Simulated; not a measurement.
The system is MnAu.

```
Au Mn
1.0
     3.20776    0.00000    0.00000
     0.00000    3.20776    0.00000
     0.00000    0.00000    3.20776
Au Mn
1 1
Direct
  0.00000 0.00000 0.00000
  0.50000 0.50000 0.50000
```

The cell comes from a database or a generator and needn't be the stable form of this composition.

Base run:

```yaml
Program: an electronic-structure code
Functional: PBEsol
Potentials_or_basis: all-electron LAPW, scalar-relativistic
Cutoff: 252 eV (chosen from the basis error)
Basis_error_allowed: 0.001 eV/atom
k_mesh: 8 × 8 × 8
Occupations: fermi-dirac, width 0.05 eV
Spin: collinear spin, ferromagnetic start
Starting_moments: "[0.0, 4.0] μB"
Hubbard_terms: Au d U = 8 eV, Mn d U = 8 eV
```

Its results: band gap on the k mesh none (metal or under the smearing width); pressure 15.2 GPa; net moment 4.89 μB per cell; site moments Au +0.03; Mn +4.72 μB.

Question: The run is repeated on the same cell with these changes: hubbard terms from Au d U = 8 eV, Mn d U = 8 eV to Au d U = 4 eV, Mn d U = 4 eV. What comes out?

Answer: Band gap on the k mesh none (metal or under the smearing width); pressure 7.0 GPa; net moment 4.70 μB per cell; site moments Au +0.06; Mn +4.53 μB.

Caveats: the magnetic state may not be the lowest; U is the effective U less J, on atomic orbitals that reach past the spheres; the U is typed as a test and isn't derived for this compound.

Of two timed runs behind this (inputs of 2 atoms), the shorter needed 21 s of wall time and the longer 24 s, on 2 threads of Arm Neoverse V1. Launch command: `dft run input.yaml --threads 2 --pin off --max-ram 6144MiB --backend cpu --events-out ev --progress --plain --runs-dir out`. The hosts were shared, and the program was a development build.
